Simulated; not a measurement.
# NbInS2: single points about a listed cell

Aim: see how energy, forces, stress and gap of NbInS2 answer to random distortions, further strains and shifts, distortions that keep the symmetry, other functionals. Nothing is relaxed unless a step says so.

Program: an electronic-structure code. Level of theory: DFT PBEsol, scalar-relativistic, plane waves, PAW. These are calculated values, not measurements.

## (1) Starting point

Symmetry: P-6m2, No. 187, hexagonal system. Conventional cell: a = 3.339 Å, b = 3.339 Å, c = 8.746 Å, α = 90.00°, β = 90.00°, γ = 120.00°. Around Nb (site symmetry -6m2) lie 6 S at 2.48 Å. Around In (site symmetry -6m2) lie 2 S at 2.81 Å. S (site symmetry 3m) has 3 Nb at 2.48 Å and 1 In at 2.81 Å as nearest neighbours.

Structure file:

```
CELL_PARAMETERS angstrom
3.33886 0.00000 0.00000
-1.66943 2.89154 0.00000
0.00000 0.00000 8.74561
ATOMIC_POSITIONS crystal
Nb 0.66667 0.33333 0.50000
In 0.33333 0.66667 0.00000
S 0.33333 0.66667 0.67895
S 0.33333 0.66667 0.32105
```

The structure comes from the Materials Project (structure only).

## (2) Functional and cell changed: r2SCAN

The change: strain xx, yy, zz, yz, xz, xy = -1.0, -1.0, -1.0, +0.0, +0.0, +0.0 %.

input.yaml reads:

```yaml
crystal:
  lattice:
    - [3.3064068895, 0.0, 0.0]
    - [-1.6532034447, 2.8634323616, 0.0]
    - [0.0, 0.0, 8.6606002248]
  atoms:
    - { symbol: Nb, position: [0.66666667, 0.33333333, 0.5] }
    - { symbol: In, position: [0.33333333, 0.66666667, 0.0] }
    - { symbol: S, position: [0.33333333, 0.66666667, 0.67894648] }
    - { symbol: S, position: [0.33333333, 0.66666667, 0.32105352] }
basis:
  ecutwfc: 500
kpoints:
  mp_grid: { grid: [15, 15, 6] }
hamiltonian:
  xc: r2scan
scf:
  occupations: { method: gaussian, width: 0.1 }
output:
  forces: true
  stress: true
  eigenvalues: true
```

## (3) A change within the space group

input.yaml reads:

```yaml
crystal:
  lattice:
    - [3.3713143399, 0.0, 0.0]
    - [-1.6856571699, 2.9196438624, 0.0]
    - [0.0, 0.0, 8.3058783834]
  atoms:
    - { symbol: Nb, position: [0.66666667, 0.33333333, 0.5] }
    - { symbol: In, position: [0.33333333, 0.66666667, 0.0] }
    - { symbol: S, position: [0.33333333, 0.66666667, 0.7032023174] }
    - { symbol: S, position: [0.33333333, 0.66666667, 0.2967976826] }
basis:
  ecutwfc: 420
kpoints:
  mp_grid: { grid: [15, 15, 6] }
hamiltonian:
  xc: pbesol
scf:
  occupations: { method: gaussian, width: 0.1 }
output:
  forces: true
  stress: true
  eigenvalues: true
```

## (4) A change within the space group

input.yaml reads:

```yaml
crystal:
  lattice:
    - [3.3727500499, 0.0, 0.0]
    - [-1.6863750249, 2.9208872238, 0.0]
    - [0.0, 0.0, 8.0472707687]
  atoms:
    - { symbol: Nb, position: [0.66666667, 0.33333333, 0.5] }
    - { symbol: In, position: [0.33333333, 0.66666667, 0.0] }
    - { symbol: S, position: [0.33333333, 0.66666667, 0.6546906426] }
    - { symbol: S, position: [0.33333333, 0.66666667, 0.3453093574] }
basis:
  ecutwfc: 420
kpoints:
  mp_grid: { grid: [15, 15, 6] }
hamiltonian:
  xc: pbesol
scf:
  occupations: { method: gaussian, width: 0.1 }
output:
  forces: true
  stress: true
  eigenvalues: true
```

## (5) Functional and cell changed: PBE

input.yaml reads:

```yaml
crystal:
  lattice:
    - [3.2056734648, 0.0, 0.0]
    - [-1.6028367323, 2.7761946567, 0.0]
    - [0.0, 0.0, 8.3967452456]
  atoms:
    - { symbol: Nb, position: [0.66666667, 0.33333333, 0.5] }
    - { symbol: In, position: [0.33333333, 0.66666667, 0.0] }
    - { symbol: S, position: [0.33333333, 0.66666667, 0.67894648] }
    - { symbol: S, position: [0.33333333, 0.66666667, 0.32105352] }
basis:
  ecutwfc: 420
kpoints:
  mp_grid: { grid: [15, 15, 6] }
hamiltonian:
  xc: pbe
scf:
  occupations: { method: gaussian, width: 0.1 }
output:
  forces: true
  stress: true
  eigenvalues: true
```

## (6) Random moves and strain, cell strained

input.yaml reads:

```yaml
crystal:
  lattice:
    - [3.2606644991, -0.0892811328, 0.0982626679]
    - [-1.7076519786, 3.0298066825, -0.0656131012]
    - [0.2573832296, -0.0498499629, 8.7296030682]
  atoms:
    - { symbol: Nb, position: [0.7013748653, 0.3676299556, 0.4979555451] }
    - { symbol: In, position: [0.3227783336, 0.6746624145, 0.0084945499] }
    - { symbol: S, position: [0.2733034199, 0.6346248997, 0.6861409487] }
    - { symbol: S, position: [0.369205317, 0.6564126118, 0.3074078128] }
basis:
  ecutwfc: 420
kpoints:
  mp_grid: { grid: [14, 12, 4] }
hamiltonian:
  xc: pbesol
scf:
  occupations: { method: gaussian, width: 0.1 }
output:
  forces: true
  stress: true
  eigenvalues: true
```

## (7) A change within the space group

input.yaml reads:

```yaml
crystal:
  lattice:
    - [3.4811628541, 0.0, 0.0]
    - [-1.740581427, 3.0147754663, 0.0]
    - [0.0, 0.0, 8.3312406452]
  atoms:
    - { symbol: Nb, position: [0.66666667, 0.33333333, 0.5] }
    - { symbol: In, position: [0.33333333, 0.66666667, 0.0] }
    - { symbol: S, position: [0.33333333, 0.66666667, 0.6951170383] }
    - { symbol: S, position: [0.33333333, 0.66666667, 0.3048829617] }
basis:
  ecutwfc: 420
kpoints:
  mp_grid: { grid: [15, 15, 6] }
hamiltonian:
  xc: pbesol
scf:
  occupations: { method: gaussian, width: 0.1 }
output:
  forces: true
  stress: true
  eigenvalues: true
  populations: true
```

## (8) Functional and cell changed: LDA

input.yaml reads:

```yaml
crystal:
  lattice:
    - [3.2306481422, 0.0, 0.0]
    - [-1.615324071, 2.7978233618, 0.0]
    - [0.0, 0.0, 8.5933465029]
  atoms:
    - { symbol: Nb, position: [0.66666667, 0.33333333, 0.5] }
    - { symbol: In, position: [0.33333333, 0.66666667, 0.0] }
    - { symbol: S, position: [0.33333333, 0.66666667, 0.7193728757] }
    - { symbol: S, position: [0.33333333, 0.66666667, 0.2806271243] }
basis:
  ecutwfc: 420
kpoints:
  mp_grid: { grid: [15, 15, 6] }
hamiltonian:
  xc: lda
scf:
  occupations: { method: gaussian, width: 0.1 }
output:
  forces: true
  stress: true
  eigenvalues: true
```

Before running it: what results should come out? Wanted: for each run, case; energy; pressure; largest force.

The runs gave:

| step | case | energy (meV/atom) | pressure (GPa) | largest force (eV/Å) | gap on the mesh (eV) |
| --- | --- | --- | --- | --- | --- |
| 2 | functional and cell changed: r2SCAN | n/a | 1.6 | 0.23 | 0.00 |
| 3 | a change within the space group | +0.0 | -7.2 | 2.92 | 0.00 |
| 4 | a change within the space group | +198.4 | 16.3 | 5.57 | 0.00 |
| 5 | functional and cell changed: PBE | n/a | 14.4 | 1.60 | 0.00 |
| 6 | random moves and strain, cell strained | -13.3* | -5.4 | 2.41 | 0.00 |
| 7 | a change within the space group | +10.5 | -9.7 | 2.31 | 0.00 |
| 8 | functional and cell changed: LDA | n/a | -9.1 | 4.45 | 0.00 |

Energies are counted from step 3, with the smearing taken to zero; a star marks another k mesh, which can shift energies by itself, so starred rows don't rank against the others. Other atoms or functionals have another zero of energy (n/a). A gap of 0.00 means none on the mesh at this level.

In words: Among the distorted cells of the listed formula and level the largest force, 5.57 eV/Å, comes in step 4, shared by 2 atoms. The distorted cells of the listed formula and level show no gap on the mesh.

Wall times with 4 atoms in the input: LDA single point, 12 s; PBEsol single point (4 runs), 14 to 42 s each; PBE single point, 17 s; r2SCAN single point, 34 s. They ran on one thread (processor not recorded). The times give a sense of scale, and aren't a controlled comparison. The program was a development build.
